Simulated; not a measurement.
## TlI (Pm-3m), tetragonal deformation path

These are results of DFT r2SCAN, scalar-relativistic, plane waves, PAW, not measurements. Cutoff 500 eV, Γ-centred 8×8×8 k-points, Gaussian smearing of 0.05 eV. Spin–orbit coupling is left out, which matters for the heavy elements here. No spin polarisation. Energies are free energies at this smearing, counted from the undisturbed cell; pressure is positive in compression.

The undisturbed cell (as given, not relaxed at this level; it stands at 0.7 GPa, and it needn't be the usual structure):

```
Tl I
1.0
     4.19800    0.00000    0.00000
     0.00000    4.19800    0.00000
     0.00000    0.00000    4.19800
Tl I
1 1
Cartesian
  0.0000 0.0000 0.0000
  2.0990 2.0990 2.0990
```

At fixed volume and fractional coordinates, lengths along (0.000, 0.000, 1.000) are scaled against those across it; ρ is that ratio over its starting value.

```csv
ρ,ΔE (meV/atom),pressure (GPa),gap on the mesh (eV)
0.650,481.4,3.1,0.00
0.707,341.9,2.1,0.00
0.780,165.6,1.4,0.00
0.850,?,?,0.80
0.920,15.1,0.8,1.57
0.960,3.5,0.7,1.84
1.000,0.0,0.7,2.01
1.050,4.7,?,?
1.100,17.9,0.7,1.66
1.200,65.9,0.8,1.43
1.300,?,?,0.68
1.414,253.5,1.0,0.00
1.500,?,?,0.00
```

Where the gap reads zero the k-mesh, chosen for the insulator, is on the coarse side.

Problem. Give the withheld values.

Solution. ΔE (meV/atom) at ρ = 0.850: 62.9; pressure (GPa) at ρ = 0.850: 0.9; pressure (GPa) at ρ = 1.050: 0.7; gap on the mesh (eV) at ρ = 1.050: 1.82; ΔE (meV/atom) at ρ = 1.300: 140.2; pressure (GPa) at ρ = 1.300: 0.8; ΔE (meV/atom) at ρ = 1.500: 351.7; pressure (GPa) at ρ = 1.500: 1.0.

Cost: 13 runs of about 3.1 core-minutes in all, on Arm Neoverse V1 (shared hosts).